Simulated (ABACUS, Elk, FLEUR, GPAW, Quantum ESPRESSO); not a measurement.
The band gap of BaTiO3

```cif
data_structure
_symmetry_space_group_name_H-M 'Pm-3m'
_symmetry_Int_Tables_number 221
_cell_length_a 4.0060
_cell_length_b 4.0060
_cell_length_c 4.0060
_cell_angle_alpha 90.000
_cell_angle_beta 90.000
_cell_angle_gamma 90.000
_cell_volume 64.29
loop_
_atom_site_label
_atom_site_type_symbol
_atom_site_symmetry_multiplicity
_atom_site_Wyckoff_symbol
_atom_site_fract_x
_atom_site_fract_y
_atom_site_fract_z
_atom_site_occupancy
Ba1 Ba 1 b 0.50000 0.50000 0.50000 1
Ti1 Ti 1 a 0.00000 0.00000 0.00000 1
O1 O 3 d 0.00000 0.00000 0.50000 1
```

```csv
rung,level,program and potentials,cutoff (eV),k mesh,task,core time,chip,band gap (eV),notes
GGA,PBE,"Quantum ESPRESSO, SG15 PBE 1.2",1197,4 × 4 × 4,single point,41 s,Intel Xeon Platinum 8559C Emerald Rapids,1.83,mesh may miss the edge
GGA,PBEsol,"ABACUS, SPMS ONCV 1.0 PBE, plane waves",1143,6 × 6 × 6,single point,-,Intel Xeon 6975P-C Granite Rapids,1.81,potentials made for PBE; mesh may miss the edge
LDA,LDA,"Elk, all-electron APW+lo",-,7 × 7 × 7,band structure,-,Arm Neoverse V2,1.71,from the band path
GGA,PBEsol,"Elk, all-electron APW+lo",-,7 × 7 × 7,band structure,-,Arm Neoverse V2,1.75,from the band path
GGA,PBE,"FLEUR, all-electron, FLAPW",-,7 × 7 × 7,band structure,-,Arm Neoverse V2,1.80,from the band path
GGA,PBEsol,"GPAW, PAW data sets generated for this functional",800,7 × 7 × 7,band structure,-,Intel Xeon Skylake/Cascade Lake,1.73,from the band path
GGA,PBE,"GPAW, GPAW PAW data sets (gpaw-data 1.2.1)",600,6 × 6 × 6,dielectric tensor,-,AMD EPYC 9R45 Zen 5,1.78,mesh may miss the edge
LDA,LDA,"GPAW, the program's PAW data sets (release 1.2.1) made for this functional",600,6 × 6 × 6,dielectric tensor,-,AMD EPYC 9R45 Zen 5,1.69,mesh may miss the edge
GGA,PBEsol,"FLEUR, all-electron, FLAPW",-,7 × 7 × 7,band structure,-,AMD EPYC 7571,1.75,from the band path
model potential,TB-mBJ,"Elk, all-electron APW+lo",-,7 × 7 × 7,band structure,-,Arm Neoverse V2,2.45,from the band path
GGA + U (6 eV),PBE+U (Ti d U = 6.0 eV),"Quantum ESPRESSO, GBRV 1.5 PBE",612,4 × 4 × 4,Hubbard U by linear response,16 min,Intel Xeon Skylake/Cascade Lake,2.55,mesh may miss the edge
GGA + U (4 eV),PBE+U (Ti d U = 4.0 eV),"Quantum ESPRESSO, GBRV 1.5 PBE",612,4 × 4 × 4,Hubbard U by linear response,16 min,Intel Xeon Skylake/Cascade Lake,2.26,mesh may miss the edge
GGA + U (8 eV),PBE+U (Ti d U = 8.0 eV),"Quantum ESPRESSO, GBRV 1.5 PBE",612,4 × 4 × 4,Hubbard U by linear response,17 min,Intel Xeon Skylake/Cascade Lake,2.90,mesh may miss the edge
GGA + U (2 eV),PBE+U (Ti d U = 2.0 eV),"Quantum ESPRESSO, GBRV 1.5 PBE",612,4 × 4 × 4,Hubbard U by linear response,17 min,Intel Xeon Skylake/Cascade Lake,2.00,mesh may miss the edge
```

Times are single runs on shared hosts and different chips, so they are rough; meshes, cutoffs and the tasks' sizes weigh on the time. All rows: no spin polarisation. Gaps are the least found on the k mesh or the band path, and a mesh can miss the band edges. The cell comes from a database and isn't always the measured one. Meshes differ between rows, which moves values too. All levels ran on this one cell, unrelaxed unless noted. Meshes are those of the run's cell of 5 atoms unless a note names another. Runs on faulty files, with rough fits or with known faults for this quantity aren't shown. No row holds spin-orbit coupling.

By rung: LDA 1.69 to 1.71; GGA 1.73 to 1.83; GGA + U (6 eV) 2.55; GGA + U (4 eV) 2.26; GGA + U (8 eV) 2.90; GGA + U (2 eV) 2.00; model potential 2.45 (eV).

The version of Quantum ESPRESSO was 7.5.
